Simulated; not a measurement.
**LuRu₃B₂**

Level of theory: DFT, PBE with spin–orbit coupling, two-component spinors; plane waves to 420 eV with PAW datasets, 6×6×10 k-mesh, Gaussian smearing of 0.05 eV; PAW files: the program's generated set soft_2.

```
CELL_PARAMETERS angstrom
5.47125 0.00000 0.00000
-2.73562 4.73824 0.00000
0.00000 0.00000 3.01844
ATOMIC_POSITIONS crystal
Lu 0.00000 0.00000 0.00000
B 0.33333 0.66667 0.00000
B 0.66667 0.33333 0.00000
Ru 0.50000 0.00000 0.50000
Ru 0.50000 0.50000 0.50000
Ru 0.00000 0.50000 0.50000
```

The chain of runs began from a cell as deposited in COD, expanded in volume.

Cell and atoms are those of this level's equilibrium.

The cell has space group P6/mmm (read at 0.01 Å). In it the stress is 0.00, 0.00, 0.00, 0.00, 0.00, 0.00 GPa and the largest force component 0.000 eV/Å. Each change below starts from this cell, without further relaxation. Stress is in GPa, positive in compression, in the order xx, yy, zz, yz, xz, xy; energies are counted from the cell above and are free energies with the smearing's entropy, which match forces and stress in a metal.

Problem. One atom was moved along a Cartesian axis, and these forces appeared. Which atom, and about how far?
```
atom  Fx (eV/Å)      Fy     Fz
 Lu1      0.009  -0.077  0.000
  B2      0.151   0.125  0.000
  B3      0.126   0.090  0.000
 Ru4      0.089   0.321  0.000
 Ru5      0.473  -0.102  0.000
 Ru6     -0.848  -0.357  0.000
```

Solution. Atom 6 (Ru) is moved by 0.05 Å along x; the energy changes by 21.1 meV per cell.

Problem. What stress follows from an engineering strain of 3 % in xx, atoms carried along?

Solution. -10.27, -4.15, -3.95, 0.00, 0.00, 0.00 GPa; the energy changes by 77.8 meV per cell.
| atom | Fx (eV/Å) | Fy | Fz |
| --- | --- | --- | --- |
| Lu1 | 0.000 | 0.000 | 0.000 |
| B2 | 0.000 | -0.243 | 0.000 |
| B3 | 0.000 | 0.243 | 0.000 |
| Ru4 | 0.000 | 0.000 | 0.000 |
| Ru5 | 0.000 | 0.000 | 0.000 |
| Ru6 | 0.000 | 0.000 | 0.000 |
The change of the stress over the strain gives a clamped-atom stiffness of about 342 GPa for this component, a secant value that lies under the elastic constant in tension and over it in compression, by several per cent for each per cent of strain.
In a harmonic crystal the energy would rise by V(½Cε² − σ₀ε), with σ₀ the stress of the unstrained cell, = 75.2 meV, close to the run's value; the rest has the sign of the anharmonic part, which a secant stiffness overstates.

The restoring force on the displaced Ru is not antiparallel to its shift, so the in-plane potential at this site is anisotropic. It is stiff towards the centres of the kagome triangles, above and below which B sits, and softer towards the hexagon centres, which lie in line with Lu. Ru–Ru contacts and covalent Ru d–B p bonding probably both contribute, as both resist motion in the stiff direction. The weak force on Lu fits a large, electropositive atom bound less directionally to the Ru–B framework.

Under the xx strain, Ru and Lu stay on inversion centres and can feel no force. Boron has no such protection, and each B is pulled towards the four Ru neighbours, two in the layer above and two in the layer below, whose bonds have lengthened most. Letting B follow this pull would lower the energy, so the relaxed-ion stiffness must lie below the clamped-atom one. Because the displacement repeats in every cell, the forces describe the rigid shift of a whole Ru sublattice and leave dynamical stability at other wavevectors untested.

Timing: 3 timed runs behind this (inputs of 6 atoms) took 71 s to 3.7 min of wall time each, on 4 threads of Arm Neoverse V1. Launch command: `dft run input.yaml --threads 4 --pin off --max-ram 8192MiB --backend cpu --events-out ev --progress --plain --runs-dir out`. The hosts were shared, so the times are rough. The program was a development build.
